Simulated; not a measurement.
The cell is the one relaxed in the Materials Project (mp-571222), not relaxed further here; entries there can be hypothetical.

An input for CsBr and the output that it gave: DFT, PBEsol, all-electron LAPW, scalar-relativistic.

```yaml
crystal:
  lattice:
    - [0.0, 3.6610350593, 3.6610350593]
    - [3.6610350593, 0.0, 3.6610350593]
    - [3.6610350593, 3.6610350593, 0.0]
  atoms:
    - { symbol: Cs, position: [0.0, 0.0, 0.0] }
    - { symbol: Br, position: [0.5, 0.5, 0.5] }
kpoints:
  mp_grid: { grid: [6, 6, 6] }
  band_path:
    path:
      - [0.0, 0.0, 0.0]
      - [0.5, 0.0, 0.5]
      - [0.625, 0.25, 0.625]
      - [0.375, 0.375, 0.75]
      - [0.0, 0.0, 0.0]
      - [0.5, 0.5, 0.5]
      - [0.5, 0.25, 0.75]
      - [0.5, 0.0, 0.5]
    npoints: 8
scf:
  occupations: { method: fermi_dirac, width: 0.02 }
hamiltonian:
  xc: pbesol
  pseudopotentials: { kind: all_electron, lapw: { basis_error: 0.0005 } }
output:
  forces: true
  stress: true
  eigenvalues: true
  populations: true
  dos: { projected: true, de: 0.2, e_range: [-14, 8] }
```

What the program printed:

```
Cs: projections on atomic orbitals take those of the free atom 1s2 2s2 2p6 3s2 3p6 3d10 4s2 4p6 4d10 5s2 5p6 6s1, of charge +0.00 (hamiltonian.pseudopotentials.projection_atoms)
Br: projections on atomic orbitals take those of the free atom 1s2 2s2 2p6 3s2 3p6 3d10 4s2 4p5, of charge +0.00 (hamiltonian.pseudopotentials.projection_atoms)
LAPW: plane waves up to 5.453 Å⁻¹, error target 5.0e-4 eV per atom; small_component_spin mean_spin; Br in spheres of 1.795 Å, 23 of its electrons in bands, Dirac shells []; Cs in spheres of 1.866 Å, 27 of its electrons in bands, Dirac shells []
Engine: dft
Pseudopotentials: kind: all_electron
Pseudopotential: Cs, LAPW, valence charge 27, Koelling and Harmon's equation, gaussian nucleus
Pseudopotential: Br, LAPW, valence charge 23, Koelling and Harmon's equation, gaussian nucleus
Functional definition: PBEsol
  exchange = pbesol_x
  correlation = pbesol_c
Crystal: 2 atoms, lattice volume = 98.139 Å³
Basis set: ecut = 113.29943081988455 eV, 283 PW (Γ), exchange–correlation at level 2
Bands: 30, of which v1, the nominal top of the filled ones, is band 25 counted from 1 (24 counted from 0)
Symmetry: 48 space group operations
Space group: Fm-3m (ITA 225), of the structure as read, at distance tolerance 4.6e-5 Å
k-points: 16 of 216
Non-local potential: Cs, projectors of the file, none
Non-local potential: Br, projectors of the file, none
Initial density: superposition of atomic densities (chi_scale 0.1, normalization cell, long waves kept (reshape's long-wave potential 0.00 eV rms))
Initial wavefunctions: plane waves of lowest kinetic energy (no species holds an atomic orbital)
Functional: x = pbesol(κ = 0.804, μ = 0.12345679012345678), c = pbesol(β = 0.046)
iter 1 solved again at ethr=8.60e-4 eV; its pass at ethr=1.00e-1 eV (dr2=4.30e-1 eV) is discarded
SCF iter   1: F=—  HF=-282682.881285 eV  |F-HF|=—  |Δ(HF+E_count)|=         —  Δρ=1.18e-2  dr2=4.30e-1  ethr=8.60e-4  ⟨swp⟩=2.5  Hψ=2804  notcnv=0
preconditioner: auto → Resta (q_TF=auto, 2.438 Å⁻¹)  ε∞=2.4  [insulator: Δε(μ)=4.829 eV  Ē_g=12.005 eV  σ=0.020 eV  W_gap=1.00  n_scr=26 (ndim 8)  ℏωp=14.0 eV  f_vac=0.286  D(μ)=0.00/eV (n_scr^D=0)  ε∞_Penn≈2.4]
SCF iter   2: F=—  HF=-282682.610010 eV  |F-HF|=—  |Δ(HF+E_count)|=   2.71e-1  Δρ=5.52e-3  dr2=9.96e-2  ethr=8.59e-4  ⟨swp⟩=2.6  Hψ=1639  notcnv=0
SCF iter   3: F=—  HF=-282682.616817 eV  |F-HF|=—  |Δ(HF+E_count)|=   6.81e-3  Δρ=3.37e-3  dr2=3.81e-2  ethr=1.99e-4  ⟨swp⟩=2.5  Hψ=1603  notcnv=0
iter 4 solved again at ethr=3.65e-6 eV; its pass at ethr=7.62e-5 eV (dr2=1.83e-3 eV) is discarded
SCF iter   4: F=—  HF=-282682.632690 eV  |F-HF|=—  |Δ(HF+E_count)|=   1.59e-2  Δρ=7.75e-4  dr2=1.83e-3  ethr=3.65e-6  ⟨swp⟩=2.0  Hψ=2610  notcnv=0
SCF iter   5: F=—  HF=-282682.635330 eV  |F-HF|=—  |Δ(HF+E_count)|=   2.64e-3  Δρ=1.95e-4  dr2=6.80e-5  ethr=3.65e-6  ⟨swp⟩=2.9  Hψ=1728  notcnv=0
SCF iter   6: F=—  HF=-282682.635762 eV  |F-HF|=—  |Δ(HF+E_count)|=   4.32e-4  Δρ=4.36e-5  dr2=3.95e-6  ethr=1.36e-7  ⟨swp⟩=3.0  Hψ=1726  notcnv=0
SCF iter   7: F=—  HF=-282682.635782 eV  |F-HF|=—  |Δ(HF+E_count)|=   1.99e-5  Δρ=2.48e-5  dr2=1.51e-6  ethr=7.89e-9  ⟨swp⟩=3.0  Hψ=1645  notcnv=0
SCF iter   8: F=-282682.635793 eV  HF=-282682.635793 eV  |F-HF|=2.00e-7  |Δ(HF+E_count)|=   1.08e-5  Δρ=4.46e-6  dr2=4.53e-8  ethr=3.01e-9  ⟨swp⟩=3.1  Hψ=1668  notcnv=0
SCF 1 converged in 8 iterations: F = -282682.635793 eV  dr2 = 4.53e-8
NSCF: frozen V_eff on 57 k-points
SCF converged after 8 iterations
Free energy (F): -282682.635793 eV
Harris-Foulkes:  -282682.635793 eV  (|F-HF|=2.00e-7)
Internal energy: -282682.635793 eV  (E = F + TS)
E sigma→0 (E₀):  -282682.635793 eV
Fermi energy:    5.076807 eV
--- Per-component energies (eV) ---
  E_band       = -3531.661823
  E_kinetic    = 297798.022115
  E_xc         = -7619.826200
  E_electrostatic = -572860.831709  (all electrons and nuclei)
  E_smearing   = -0.000000  (= −TS)
  E_closure    = 0.000000  (closes the sum)
  E_atoms      = -282676.312760  (free atoms, spherical and without spin; not in F)
  Σ components = -282682.635793   (vs F -282682.635793, Δ=0.00e0)
  Basis errors (estimates in eV, not in F): energy 2.2e-4 per atom: plane waves 2.0e-4 (1.0e-4 summed), levels above the bands 9.9e-112, relativity 8.8e-9, radial functions 2.0e-5, core shells 2.9e-7; eigenvalues (radial functions only) 5.8e-6; not estimated: angular momenta, meshes, grids; target (lapw.basis_error) 5.0e-4; muffin-tin radii Br 1.795 Å, Cs 1.866 Å
--- Forces (eV/Å), atoms counted from 1 ---
  atom   1  Cs    -0.00000000     0.00000000    -0.00000000
  atom   2  Br     0.00000000    -0.00000000    -0.00000000
  max |Σ_I F_I| component: 2.88e-31 eV/Å
--- Stress (GPa, compression-positive) ---
       -0.572533       0.000000       0.000000
        0.000000      -0.572533      -0.000000
        0.000000      -0.000000      -0.572533
  P = ⅓ Tr σ = -0.5725 GPa (-5.725 kbar)
--- Band table (eV; the first three rows and the last of 16) ---
  k-point 0: bands = ["-209.4697", "-161.5589", "-161.5589", "-161.5589", "-150.0956", "-150.0956", "-150.0956", "-63.7595", "-63.7595", "-63.7595", "-63.7575", "-63.7575", "-55.0851", "-55.0851", "-55.0844", "-55.0844", "-55.0844", "-16.4187", "-9.0951", "-3.1610", "-3.1610", "-3.1610", "2.9428", "2.9428", "2.9428", "7.1588", "9.3599", "9.3599", "9.3599", "10.1137"]
  k-point 1: bands = ["-209.4697", "-161.5589", "-161.5589", "-161.5589", "-150.0956", "-150.0956", "-150.0956", "-63.7595", "-63.7595", "-63.7595", "-63.7575", "-63.7575", "-55.0851", "-55.0851", "-55.0844", "-55.0844", "-55.0844", "-16.4139", "-9.1041", "-3.1765", "-3.1629", "-3.1629", "2.7294", "2.8509", "2.8509", "7.7304", "9.2708", "9.6409", "9.6409", "10.5004"]
  k-point 2: bands = ["-209.4697", "-161.5589", "-161.5589", "-161.5589", "-150.0956", "-150.0956", "-150.0956", "-63.7595", "-63.7595", "-63.7595", "-63.7575", "-63.7575", "-55.0851", "-55.0851", "-55.0844", "-55.0844", "-55.0844", "-16.4041", "-9.1221", "-3.2076", "-3.1667", "-3.1667", "2.3833", "2.6796", "2.6796", "8.9789", "9.3759", "10.4090", "10.4090", "11.4813"]
  k-point 15: bands = ["-209.4697", "-161.5589", "-161.5589", "-161.5589", "-150.0956", "-150.0956", "-150.0956", "-63.7595", "-63.7595", "-63.7595", "-63.7575", "-63.7575", "-55.0851", "-55.0851", "-55.0844", "-55.0844", "-55.0844", "-16.3942", "-9.0986", "-3.4098", "-3.3220", "-3.2006", "2.6283", "2.8288", "2.8722", "8.5770", "10.0739", "10.0893", "11.1623", "11.7980"]
--- Löwdin populations: 2 sites ---
  site symbol       q [e]
     0     Cs     54.2160
     1     Br     35.7165
  spilling = 0.000751 (of n_electrons = 90.000000)
```

The run behind this (2 atoms in its input) took 7.7 s of wall time on one thread (processor not recorded). The program was a development build.
